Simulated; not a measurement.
NiO2:

```
Ni O
1.0
     2.43770   -1.40705    0.00000
     2.43770    1.40705    0.00000
    -1.60732    0.00000    4.52531
Ni O
1 2
Direct
  0.00000 0.00000 0.00000
  0.26200 0.26200 0.76900
  0.73800 0.73800 0.23100
```

A run of the program on this cell left the log below. Logs are shortened: lines on timing, memory, paths and dates and some standing lists are left out, and cuts for length are marked.

```text
Warning: RAYON_NUM_THREADS=2 ignored (pool sized by the plan → 2); use --threads N
Engine: dft, x86_64-unknown-linux-gnu
Pseudopotentials: kind: paw
Pseudopotential: Ni, paw, valence charge 18, recommended cutoff 420 eV (normal), Ni.paw
Pseudopotential: O, paw, valence charge 6, recommended cutoff 420 eV (normal), O.paw
Functional definition: PBE
  parameter kappa = 0.804
  parameter beta = 0.06672455060314922
  exchange = pbe_x(kappa = kappa, mu = beta*pi^2/3)
  correlation = pbe_c(beta = beta)
Crystal: 3 atoms, lattice volume = 31.043 Å³
Basis set: ecut = 420 eV, 613 PW (Γ), exchange–correlation on 40×40×72 points (8 copies of the dense FFT grid, shifted against one another)
Bands: 20, of which v1, the nominal top of the filled ones, is band 15 counted from 1 (14 counted from 0)
Symmetry: 4 space group operations
Space group: C2/m (ITA 12), of the structure as read, at distance tolerance 3.1e-5 Å
Magnetic group: BNS 12.58 (UNI 65), of the structure as read, at distance tolerance 3.1e-5 Å
k-points: 172 of 600
Non-local potential: Ni, projectors of the file, l = 0: 3, l = 1: 2, l = 2: 3, l = 3: 1
Non-local potential: O, projectors of the file, l = 0: 2, l = 1: 2, l = 2: 1
PAW form: soft (Blöchl's): semilocal exchange-correlation on the pseudo side does not see the compensation charge
PAW one-centre angular grid: Ni, 590 points (default); XC on 64 Gauss nodes
PAW one-centre angular grid: O, 110 points (default); XC on 64 Gauss nodes
Initial density: superposition of atomic densities (chi_scale 0.1, normalization cell, long waves kept (reshape's long-wave potential 0.20 eV rms))
Starting moments: Σ|m| = 1 μB on 1 of 3 sites
Initial wavefunctions: pseudopotential atomic-orbital guess
Functional: x = pbe(κ = 0.804, μ = 0.2195149727645171), c = pbe(β = 0.06672455060314922)
SCF 1 converged in 14 iterations: F = -6971.544341 eV  dr2 = 3.85e-11
  greatest PAW one-centre occupation: 1.000 electrons in one spin orbital (limit 2), on the Ni atom at site 0 (counted from 0), in its partial waves of l = 0
Bands: 19, of which v1, the nominal top of the filled ones, is band 15 counted from 1 (14 counted from 0)
k-points: 304 of 600 (irreducible under 1 space group operation, time reversal used)
Initial density: read from a saved state, or passed on in memory by an earlier SCF of this step, an earlier step, the calling program or the single point that the run made first
Stability of the state it starts from, as read at its close in the collinear treatment: not read negative (Ritz values of 1 − χ₀K, real part plus size of imaginary part, from 0.52 to 0.61, by its mixing steps under the symmetry group of the SCF that read it); its run was given moments
iter 1 solved again at ethr=6.59e-8 eV; its pass at ethr=3.10e-3 eV (dr2=1.98e-5 eV) is discarded
SCF iter   1: F=—  HF=-6971.544342 eV  |F-HF|=—  |Δ(HF+E_count)|=         —  Δρ=8.04e-7 (↑8.04e-7 ↓8.04e-7)  dr2=7.73e-10  dr2_m=0.00e0  M=0.000 μB ∫|m|=0.000 μB  β_m=0.30  ethr=6.59e-8  ⟨swp⟩=3.9  Hψ=43744  notcnv=0
eigensolver tolerance schedule: the retry pair's looser diagonalisation over-reported the residual by 25567.04 of it (diagonalisation noise at 1.19 of the residual, at the tolerance the schedule requests for it); recorded, not acted on — ethr = c·dr2/N_el stays at c = 1.0e-1
preconditioner: auto → none  [insulator: Δε(μ)=0.802 eV  Ē_g=12.189 eV  σ=0.010 eV  W_gap=1.00  n_scr=8 (ndim 8)  ℏωp=31.3 eV  f_vac=0.141  D(μ)=0.00/eV (n_scr^D=0)  ε∞_Penn≈7.6]
[... 60 lines left out ...]
       -0.000000    20.185238     0.000000
       -0.398730     0.000000     6.272847
  ε⁰ − ε∞ (ionic part):
        4.484420    -0.000000    -0.057283
       -0.000000     3.918192     0.000000
       -0.057283     0.000000     0.086007
  softest optical mode at Γ: 388.11 cm⁻¹; the repairs (sum rule, projections) moved no ω² at Γ by more than (3.02 cm⁻¹)²
  Born effective charges Z* (e; rows j = field, columns β = displacement):
    site 0:
         3.66226   -0.00000   -0.11846
        -0.00000    3.55592    0.00000
        -0.00531    0.00000    0.60805
    site 1:
        -1.83113    0.00000    0.05923
         0.00000   -1.77796   -0.00000
         0.00266   -0.00000   -0.30403
    site 2:
        -1.83113    0.00000    0.05923
         0.00000   -1.77796   -0.00000
         0.00266   -0.00000   -0.30403
  Z* charge neutrality: 2.958e-3 e pre-enforcement
  solved inside a basis spanned on kpoints, on 10×10×6 k-points, its susceptibility summed on 16×16×10: ε∞ is read to err by 5.4e-2, Z* by 2.3e-2 e (field_mesh: kpoints solves on kpoints); Z* is corrected for what the basis lacks
  optical modes at Γ without the LO–TO term, one row a degenerate level:
      ω (cm⁻¹)  modes    IR ((D/Å)²/amu)
        388.11      1             0.0000
        407.82      1             0.0000
        477.73      1            14.7709
        497.01      1            14.0871
        507.93      1             0.0000
        576.81      1             0.5989
  optical modes at Γ + LO–TO along q̂ = [1.0000, 0.0000, 0.0000]:
      ω (cm⁻¹)  modes    IR ((D/Å)²/amu)
        388.11      1             0.0000
        407.82      1             0.0000
        497.01      1            14.0871
        507.93      1             0.0000
        536.63      1            13.9472
        578.45      1             1.4226
  optical modes at Γ + LO–TO along q̂ = [0.0000, 1.0000, 0.0000]:
      ω (cm⁻¹)  modes    IR ((D/Å)²/amu)
        388.11      1             0.0000
        407.82      1             0.0000
        477.73      1            14.7709
        507.93      1             0.0000
        553.64      1            14.0871
        576.81      1             0.5989
  optical modes at Γ + LO–TO along q̂ = [0.0000, 0.0000, 1.0000]:
      ω (cm⁻¹)  modes    IR ((D/Å)²/amu)
        388.11      1             0.0000
        407.82      1             0.0000
        477.84      1            14.7915
        497.01      1            14.0871
        507.93      1             0.0000
        580.67      1             0.5783
```

**Question.** Write the input and the command behind it.

**Answer.** Phonons with PBE, collinear spin, ferromagnetic start. The files as run (others can give the same):

input.yaml
```yaml
crystal:
  lattice:
    - [2.4377, -1.40705, 0.0]
    - [2.4377, 1.40705, 0.0]
    - [-1.6073222799, 0.0, 4.5253057372]
  atoms:
    - { symbol: Ni, position: [0.0, 0.0, 0.0], spin: 1.0 }
    - { symbol: O, position: [0.262, 0.262, 0.769] }
    - { symbol: O, position: [0.738, 0.738, 0.231] }
hamiltonian:
  xc: pbe
  pseudopotentials: { kind: paw }
magnetization:
  spin_polarized: true
kpoints:
  mp_grid: { grid: [10, 10, 6] }
scf:
  occupations: { method: gaussian, width: 0.01 }
phonons:
  method: dfpt
  dielectric: true
  rigid_motions: translations
```

Potentials or basis: built-in PAW.
The run is started by
```console
$ dft run input.yaml --threads 2 --pin off --max-ram 5632MiB --backend cpu --events-out ev --progress --plain --runs-dir out
```
